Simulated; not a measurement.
Crystal: TiAs.

```
As Ti
1.0
     3.65000    0.00000    0.00000
    -1.82500    3.16099    0.00000
     0.00000    0.00000   12.30000
As Ti
4 4
Direct
  0.66667 0.33333 0.25000
  0.33333 0.66667 0.75000
  0.00000 0.00000 0.50000
  0.00000 0.00000 0.00000
  0.66667 0.33333 0.87500
  0.33333 0.66667 0.37500
  0.66667 0.33333 0.62500
  0.33333 0.66667 0.12500
```

Base run:

| Item | Value |
| --- | --- |
| Program | unnamed code |
| Functional | PBEsol |
| Potentials or basis | built-in PAW |
| Cutoff | 420 eV (not typed: the program's choice for these potentials) |
| k mesh | 8 × 8 × 3 |
| Occupations | fermi-dirac, width 0.05 eV |
| Spin | no spin polarisation |
| Hubbard terms | Ti d U = 5 eV |

Its results: band gap on the k mesh none (metal or under the smearing width); pressure 1.6 GPa; largest force 0.403 eV/Å.

After a change of settings the same cell gave: band gap on the k mesh none (metal or under the smearing width); pressure 4.2 GPa; largest force 0.654 eV/Å. Which change was it?
A. hubbard terms from Ti d U = 5 eV to Ti d U = 6 eV
B. hubbard terms from Ti d U = 5 eV to none; hubbard projectors from ortho-atomic (the default) to none
C. hubbard terms from Ti d U = 5 eV to Ti d U = 1 eV

A.

Caveats: U without spin polarisation on a metal has little footing; the PAW data sets come from PBE, with cores solved anew for the run's functional, which leaves a small shift of forces and pressure; the U is typed as a test and isn't derived for this compound.

Wall time of the runs with 8 atoms in the input: PBEsol+U band structure (7 runs), 10 to 15 s each; PBEsol band structure, 12 s. They ran on 4 threads of Arm Neoverse V2. Launch command: `dft run input.yaml --threads 4 --pin off --max-ram 11264MiB --backend cpu --events-out ev --progress --plain --runs-dir out`. This isn't a like-for-like benchmark. The hosts were shared, so the times are rough. The program was a development build.
